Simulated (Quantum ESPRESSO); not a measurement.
LaSb:

```
La Sb
1.0
     0.00000    3.24500    3.24500
     3.24500    0.00000    3.24500
     3.24500    3.24500    0.00000
La Sb
1 1
Direct
  0.00000 0.00000 0.00000
  0.50000 0.50000 0.50000
```

```yaml
Program: Quantum ESPRESSO 7.5
Task: phonons
Functional: PBE
Potentials_or_basis: SPMS 1.0 PBE
Cutoff: 952 eV
Density_cutoff: 3810 eV
k_mesh: 6 × 6 × 6
Occupations: cold, width 0.2 eV
Spin: no spin polarisation
Mixing_beta: 0.5
Most_SCF_iterations: 120
SCF_threshold: 4e-10 Ry
```

Task: What is the highest optical frequency at the zone centre?

Result: 111 cm⁻¹, a mode of symmetry T1u (IR).

Optical modes at Γ, degenerate ones joined:
| cm⁻¹ | components | symmetry | active in |
| --- | --- | --- | --- |
| 111 | 3 | T1u | IR |

Caveat: the mesh is thin for the phonons of a metal.

Cost: the PBE phonon run behind this took 2.7 min of wall time on 4 MPI ranks of Arm Neoverse V1. The host was shared with other jobs.
